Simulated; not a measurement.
CrAgO₂ (R-3m): majority and minority states

```yaml
crystal:
  lattice:
    - [1.49250, 0.86170, 6.17000]
    - [-1.49250, 0.86170, 6.17000]
    - [0.00000, -1.72339, 6.17000]
  atoms:
    - { symbol: Cr, position: [0.50000, 0.50000, 0.50000] }
    - { symbol: Ag, position: [0.00000, 0.00000, 0.00000] }
    - { symbol: O, position: [0.11190, 0.11190, 0.11190] }
    - { symbol: O, position: [0.88810, 0.88810, 0.88810] }
```

The geometry is a structure as deposited in COD, held fixed and not relaxed.

Settings: PBE, 11×11×11 k mesh, Fermi–Dirac smearing of 0.03 eV. LAPW is all-electron LAPW. Site moments are integrated in spheres about the atoms. Start moments (μB): Cr1 2.4.

Q: Give the density of states by spin, smoothed by a Gaussian of 0.15 eV.

A: 
```json
{"E − E_F (eV)": "-7.00", "majority (states/eV/cell)": "1.40", "minority (states/eV/cell)": "1.46"}
{"E − E_F (eV)": "-6.75", "majority (states/eV/cell)": "1.55", "minority (states/eV/cell)": "1.31"}
{"E − E_F (eV)": "-6.50", "majority (states/eV/cell)": "1.15", "minority (states/eV/cell)": "1.46"}
{"E − E_F (eV)": "-6.25", "majority (states/eV/cell)": "1.64", "minority (states/eV/cell)": "1.39"}
{"E − E_F (eV)": "-6.00", "majority (states/eV/cell)": "2.11", "minority (states/eV/cell)": "1.86"}
{"E − E_F (eV)": "-5.75", "majority (states/eV/cell)": "3.20", "minority (states/eV/cell)": "2.60"}
{"E − E_F (eV)": "-5.50", "majority (states/eV/cell)": "3.17", "minority (states/eV/cell)": "3.48"}
{"E − E_F (eV)": "-5.25", "majority (states/eV/cell)": "2.11", "minority (states/eV/cell)": "2.88"}
{"E − E_F (eV)": "-5.00", "majority (states/eV/cell)": "2.56", "minority (states/eV/cell)": "2.20"}
{"E − E_F (eV)": "-4.75", "majority (states/eV/cell)": "2.79", "minority (states/eV/cell)": "2.87"}
{"E − E_F (eV)": "-4.50", "majority (states/eV/cell)": "1.95", "minority (states/eV/cell)": "2.61"}
{"E − E_F (eV)": "-4.25", "majority (states/eV/cell)": "2.08", "minority (states/eV/cell)": "2.08"}
{"E − E_F (eV)": "-4.00", "majority (states/eV/cell)": "2.40", "minority (states/eV/cell)": "2.24"}
{"E − E_F (eV)": "-3.75", "majority (states/eV/cell)": "2.75", "minority (states/eV/cell)": "2.51"}
{"E − E_F (eV)": "-3.50", "majority (states/eV/cell)": "3.07", "minority (states/eV/cell)": "2.88"}
{"E − E_F (eV)": "-3.25", "majority (states/eV/cell)": "2.15", "minority (states/eV/cell)": "2.72"}
{"E − E_F (eV)": "-3.00", "majority (states/eV/cell)": "0.89", "minority (states/eV/cell)": "1.37"}
{"E − E_F (eV)": "-2.75", "majority (states/eV/cell)": "0.61", "minority (states/eV/cell)": "0.76"}
{"E − E_F (eV)": "-2.50", "majority (states/eV/cell)": "0.69", "minority (states/eV/cell)": "0.54"}
{"E − E_F (eV)": "-2.25", "majority (states/eV/cell)": "0.84", "minority (states/eV/cell)": "0.43"}
{"E − E_F (eV)": "-2.00", "majority (states/eV/cell)": "0.55", "minority (states/eV/cell)": "0.70"}
{"E − E_F (eV)": "-1.75", "majority (states/eV/cell)": "0.18", "minority (states/eV/cell)": "0.79"}
{"E − E_F (eV)": "-1.50", "majority (states/eV/cell)": "1.00", "minority (states/eV/cell)": "0.17"}
{"E − E_F (eV)": "-1.25", "majority (states/eV/cell)": "2.54", "minority (states/eV/cell)": "0.01"}
{"E − E_F (eV)": "-1.00", "majority (states/eV/cell)": "2.41", "minority (states/eV/cell)": "0.00"}
{"E − E_F (eV)": "-0.75", "majority (states/eV/cell)": "3.50", "minority (states/eV/cell)": "0.00"}
{"E − E_F (eV)": "-0.50", "majority (states/eV/cell)": "2.18", "minority (states/eV/cell)": "0.00"}
{"E − E_F (eV)": "-0.25", "majority (states/eV/cell)": "0.30", "minority (states/eV/cell)": "0.00"}
{"E − E_F (eV)": "0.00", "majority (states/eV/cell)": "0.01", "minority (states/eV/cell)": "0.00"}
{"E − E_F (eV)": "0.25", "majority (states/eV/cell)": "0.00", "minority (states/eV/cell)": "0.02"}
{"E − E_F (eV)": "0.50", "majority (states/eV/cell)": "0.08", "minority (states/eV/cell)": "0.13"}
{"E − E_F (eV)": "0.75", "majority (states/eV/cell)": "0.33", "minority (states/eV/cell)": "0.56"}
{"E − E_F (eV)": "1.00", "majority (states/eV/cell)": "0.69", "minority (states/eV/cell)": "1.05"}
{"E − E_F (eV)": "1.25", "majority (states/eV/cell)": "0.96", "minority (states/eV/cell)": "0.97"}
{"E − E_F (eV)": "1.50", "majority (states/eV/cell)": "0.81", "minority (states/eV/cell)": "1.21"}
{"E − E_F (eV)": "1.75", "majority (states/eV/cell)": "0.88", "minority (states/eV/cell)": "2.12"}
{"E − E_F (eV)": "2.00", "majority (states/eV/cell)": "1.80", "minority (states/eV/cell)": "1.84"}
{"E − E_F (eV)": "2.25", "majority (states/eV/cell)": "2.15", "minority (states/eV/cell)": "2.25"}
{"E − E_F (eV)": "2.50", "majority (states/eV/cell)": "1.72", "minority (states/eV/cell)": "3.29"}
{"E − E_F (eV)": "2.75", "majority (states/eV/cell)": "1.12", "minority (states/eV/cell)": "1.84"}
{"E − E_F (eV)": "3.00", "majority (states/eV/cell)": "0.80", "minority (states/eV/cell)": "0.56"}
{"E − E_F (eV)": "3.25", "majority (states/eV/cell)": "0.29", "minority (states/eV/cell)": "1.28"}
{"E − E_F (eV)": "3.50", "majority (states/eV/cell)": "0.13", "minority (states/eV/cell)": "2.93"}
{"E − E_F (eV)": "3.75", "majority (states/eV/cell)": "0.10", "minority (states/eV/cell)": "2.72"}
{"E − E_F (eV)": "4.00", "majority (states/eV/cell)": "0.09", "minority (states/eV/cell)": "0.97"}
{"E − E_F (eV)": "4.25", "majority (states/eV/cell)": "0.07", "minority (states/eV/cell)": "0.19"}
{"E − E_F (eV)": "4.50", "majority (states/eV/cell)": "0.04", "minority (states/eV/cell)": "0.07"}
```
Site moments (μB): Cr1 2.66, Ag2 0.03, O3 0.01, O4 0.01. Cell moment 3.00 μB.

Löwdin populations of d and f shells (filled inner shells left out):

| shell | up | down |
| --- | --- | --- |
| Cr1 3d | 3.61 | 0.81 |
| Ag2 4d | 4.87 | 4.87 |

Further occupied bands lie below the window, the nearest with its top at -7.1 eV.

The runs typed with the search for lower states off end where their start leads. The magnetic state is the one that this cell and start allow. It needn't be the compound's measured order, which may need a larger cell or be absent.

Cost: the run behind this (4 atoms in its input) took 3.3 min on 2 threads of Arm Neoverse V1, with a peak memory of 1.8 GiB. The command was `dft run input.yaml --threads 2 --pin off --max-ram 6144MiB --backend cpu --events-out ev --progress --plain --runs-dir out`. The host was shared, so the time is rough. The program was a development build.
